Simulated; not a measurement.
Runs of the program on ZrB. The structure is cubic, space group Fm-3m (No. 225). Conventional cell: a = 4.650 Å, b = 4.650 Å, c = 4.650 Å, α = 90.00°, β = 90.00°, γ = 90.00°. Zr (site symmetry m-3m) is surrounded by 6 B at 2.33 Å. Around B (site symmetry m-3m) lie 6 Zr at 2.33 Å.

| task | level | cell | k mesh | gap on the mesh (eV) | pressure (GPa) | relaxed volume (Å³/atom) |
| --- | --- | --- | --- | --- | --- | --- |
| phonons | LDA | as given | 7 × 7 × 7 | none | - | - |
| relaxation of cell and atoms | revPBE+D3(BJ) | relaxed | 10 × 10 × 10 | none | 0.0 | (a) |
| relaxation of cell and atoms | BLYP+D4 | relaxed | 10 × 10 × 10 | none | 0.0 | 14.66 |
| relaxation of cell and atoms | revPBE+D4 | relaxed | 10 × 10 × 10 | none | 0.0 | 14.36 |
| relaxation of cell and atoms | BLYP+D3(BJ) | relaxed | 10 × 10 × 10 | none | 0.0 | 14.32 |

Alike in all rows: potentials or basis built-in PAW; no spin polarisation; cutoff (eV) 420; smearing fermi-dirac 0.05 eV.

**Question.** Fill in the values left out.

**Answer.** (a) 14.17.

Caveats: the PAW data sets come from PBE, with cores solved anew for the run's functional, which leaves a small shift of forces and pressure; the plane-wave basis is chosen anew once the cell has moved, so the energies of steps on either side of that aren't comparable (some runs); pairwise dispersion overbinds metals, which lowers pressure and volume (some runs); the volume moved by +14 % from the deposited cell, more than functionals usually miss (some runs); the volume moved by +13 % from the deposited cell, more than functionals usually miss (some runs); the volume moved by over 15 % (some runs); the volume moved by +17 % from the deposited cell, more than functionals usually miss (some runs).

A k mesh can miss the band edges, and the runs leave out spin-orbit coupling on Zr.

A gap of «none» marks a metal or a gap under the smearing width.

Runs at the PBE level aren't shown here.

Wall time of the runs: LDA phonon run, 2.2 s; revPBE+D3(BJ) cell relaxation (2 atoms), 4.9 s; BLYP+D3(BJ) cell relaxation (2 atoms), 4.9 s; revPBE+D4 cell relaxation (2 atoms), 5.6 s; BLYP+D4 cell relaxation (2 atoms), 5.7 s. They ran on 2 threads of Arm Neoverse V1. Launch command: `dft run input.yaml --threads 2 --pin off --max-ram 5632MiB --backend cpu --events-out ev --progress --plain --runs-dir out`. This isn't a like-for-like benchmark. The hosts were shared, and the program was a development build.
